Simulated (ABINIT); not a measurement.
Runs of ABINIT 10.8.3 (patched build) on SmS. Symmetry: Fm-3m, No. 225, cubic system. Conventional cell: a = 5.880 Å, b = 5.880 Å, c = 5.880 Å, α = 90.00°, β = 90.00°, γ = 90.00°. Sm (site symmetry m-3m) is surrounded by 6 S at 2.94 Å. Around S (site symmetry m-3m) lie 6 Sm at 2.94 Å. 

```tsv
task	level	potentials or basis	U	cell	k mesh	cutoff (eV)	cell freedom (optcell)	optimiser (ionmov)	cutoff smearing ecutsm (Ha)	force stop (Ha/bohr)	fine-grid cutoff	gap on the mesh (eV)	pressure (GPa)	moment (μB)
relaxation of cell and atoms	LDA	JTH PAW LDA v2.0	-	relaxed	6 × 6 × 6	544	2	2	0.5	2e-05	1088.46 eV	none	0.0	5.77
phonons	LDA	JTH PAW LDA v2.0	-	cell relaxed at zero pressure by an earlier run	4 × 4 × 4, with 4 shifts	544	-	-	0.5	-	1088.46 eV	-	-0.1	5.74
single point	PBEsol	JTH PAW PBE v2.0	-	as given	6 × 6 × 6	408	-	-	-	-	816.342 eV	none	-	(a)
single point	LDA	JTH PAW LDA v2.0	-	cell relaxed	6 × 6 × 6	544	-	-	-	-	1088.46 eV	none	0.0	5.77
single point	LDA+U	JTH PAW LDA v2.0	Sm f U = 4 eV	as given	6 × 6 × 6	408	-	-	-	-	816.342 eV	none	-	5.71
```

Alike in all rows: spin collinear, ferromagnetic start; smearing fermi-dirac 0.05 eV.

Task: Estimate the missing entries.

Result: (a) 0.88.

Caveats: the magnetic or orbital state may not be the lowest; spin-orbit coupling is left out, which moves the levels of the heavy elements; without U or exact exchange the f levels are misplaced, which can close gaps and shift moments and volumes (some runs); the mesh is coarse for a metal's response (some runs); the PAW data sets were made with another functional, which shifts forces and pressure a little (some runs); the moment fell far below its start of 5 μB, so a state of higher moment may lie lower in energy (some runs).

A k mesh can miss the band edges, and the runs leave out spin-orbit coupling on Sm.

A gap of «none» marks a metal or a gap under the smearing width.

Wall times: LDA+U single point (2 atoms), 16 s on 4 MPI ranks; PBEsol single point (2 atoms), 48 s on 4 MPI ranks; LDA single point (2 atoms), 58 s on one thread; LDA cell relaxation (2 atoms), 2 min on 4 MPI ranks; LDA phonon run, 7.1 min on one thread. They ran on Arm Neoverse V1 or Arm Neoverse V2. The times give a sense of scale, and aren't a controlled comparison. The hosts were shared with other jobs.
